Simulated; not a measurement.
Task: band-curvature effective masses by finite differences of TlCl, space group Fm-3m, with the DFT code, driven from Python. Give the script and its output. Settings (first run): PBEsol, PAW, cutoff 510 eV, 5×5×5 k-points, fixed occupations.

```xyz
2
Lattice="0.0000 3.2196 3.2196 3.2196 0.0000 3.2196 3.2196 3.2196 0.0000" Properties=species:S:1:pos:R:3 pbc="T T T"
Tl    0.0000    0.0000    0.0000
Cl    3.2196    3.2196    3.2196
```

The script, `mass_tlcl.py`:
```python
"""Band curvature masses of TlCl."""

import dft as az
import numpy as np
from pymatgen.core import Lattice, Structure
from pymatgen.io.ase import AseAtomsAdaptor

params = {
    "functional": "PBEsol",
    "cutoff": 510,
    "kmesh": (5, 5, 5),
    "filling": "fixed",
}


def main() -> None:
    pmg_structure = Structure(
        Lattice([(0.0, 3.21955, 3.21955), (3.21955, 0.0, 3.21955), (3.21955, 3.21955, 0.0)]),
        ["Tl", "Cl"],
        [
            (0.0, 0.0, 0.0),
            (0.5, 0.5, 0.5),
        ],
    )
    crystal = az.Crystal.from_ase(AseAtomsAdaptor.get_atoms(pmg_structure))

    model = (
        crystal.calculation()
        .functional(params["functional"])
        .basis(params["cutoff"])
        .kpoints(*params["kmesh"])
        .occupations(params["filling"])
    )
    # find the band extrema among the mesh points first
    done = model.band_table().run(threads=1, pin="off")
    report = done.report
    levels = np.array(report["eigenvalues_ev"])
    filled = round(report["n_electrons"] / 2)
    edges = {"top filled band": (filled - 1, levels[:, filled - 1].argmax()), "lowest empty band": (filled, levels[:, filled].argmin())}
    gap = levels[:, filled].min() - levels[:, filled - 1].max()
    print(f"gap on the mesh {gap:.3f} eV")
    if gap <= 0.05:
        print("no gap: band-edge masses have no meaning here")
        edges = {}
    reciprocal = 2 * np.pi * np.linalg.inv(done.lattice.cell_ang).T
    step = 0.04  # 1/A

    # m/m_e = (hbar^2/m_e) / (d2E/dk2), with hbar^2/m_e = 7.61996 eV A^2
    # a slope that is not zero means that the extremum lies off this mesh point
    pairs = [(0, 1), (0, 2), (1, 2)]
    moves = [sign * axis for axis in np.eye(3) for sign in (-1, 1)]
    moves += [s1 * np.eye(3)[i] + s2 * np.eye(3)[j] for i, j in pairs for s1 in (1, -1) for s2 in (1, -1)]
    for name, (band, index) in edges.items():
        together = int(np.sum(np.abs(levels[index] - levels[index, band]) < 2e-3))
        print(name, "at k =", np.round(report["kpoints_frac"][index], 4), f"E = {levels[index, band]:.4f} eV, degeneracy {together}")
        centre = np.array(report["kpoints_frac"][index]) @ reciprocal
        points = [centre] + [centre + step * move for move in moves]
        table = model.band_structure(points, intervals=1, cartesian=True).run(threads=1, pin="off").band_structure().channels[0].eigenvalues_ev
        if together > 1:
            level = np.flatnonzero(np.abs(levels[index] - levels[index, band]) < 2e-3)
            along = (table[1, level] + table[2, level] - 2 * table[0, level]) / step ** 2
            print("  degenerate level, no single mass tensor; masses of its branches along x:", np.round(7.61996 / along, 3), "m_e")
            continue
        e = table[:, band]
        hessian = np.diag((e[1:7:2] + e[2:7:2] - 2 * e[0]) / step ** 2)
        for (i, j), (pp, pm, mp, mm) in zip(pairs, e[7:].reshape(3, 4)):
            hessian[i, j] = hessian[j, i] = (pp - pm - mp + mm) / (4 * step ** 2)
        curvatures, axes = np.linalg.eigh(hessian)
        slope = (e[2:7:2] - e[1:7:2]) / (2 * step)
        print("  slope (eV A):", np.round(slope, 3) + 0.0, "" if np.abs(slope).max() < 0.05 else "- no extremum here, so these are local curvatures and no band-edge masses")
        for curvature, axis in zip(curvatures, axes.T):
            print(f"  principal mass {7.61996 / curvature:8.3f} m_e along", np.round(axis, 2) + 0.0)


if __name__ == "__main__":
    main()
```

```console
$ python mass_tlcl.py
gap on the mesh 2.854 eV
top filled band at k = [0.  0.  0.4] E = 3.3700 eV, degeneracy 1
  slope (eV A): [ 1.316  1.316 -1.316] - no extremum here, so these are local curvatures and no band-edge masses
  principal mass   -0.922 m_e along [ 0.58  0.58 -0.58]
  principal mass   -0.981 m_e along [0.4  0.42 0.82]
  principal mass   -0.981 m_e along [ 0.71 -0.7   0.01]
lowest empty band at k = [0.  0.  0.4] E = 6.2240 eV, degeneracy 1
  slope (eV A): [-2.201 -2.201  2.201] - no extremum here, so these are local curvatures and no band-edge masses
  principal mass    0.715 m_e along [ 0.58 -0.79 -0.2 ]
  principal mass    0.715 m_e along [0.57 0.22 0.79]
  principal mass    0.440 m_e along [ 0.58  0.58 -0.58]
```

Reading the output:
- Along an axis with an odd division the mesh misses the point at one half; a gap read on a finite mesh is an upper bound on this functional's gap.
- Spin-orbit coupling, left out here, can change this gap by several tenths of an eV, and inverted bands can meet off the mesh.
- This cell is a computed structure, which may not be the phase found in nature.
- Gaps and levels are Kohn-Sham values on a finite set of k-points, without spin-orbit coupling.
- The masses are finite-difference curvatures at extrema found on a coarse mesh, which needn't be the true band edges; a step that is long against the gap makes them too heavy. Negative values are curvatures of valence bands (the hole mass is their size). Spin-orbit coupling is left out, and light masses scale with the Kohn-Sham gap.
- Finished in 4 s on 1 thread of Arm Neoverse V2, on a shared host, peak memory 0.43 GiB.

(Lines on the test bed's own set-up are left out of the output.)
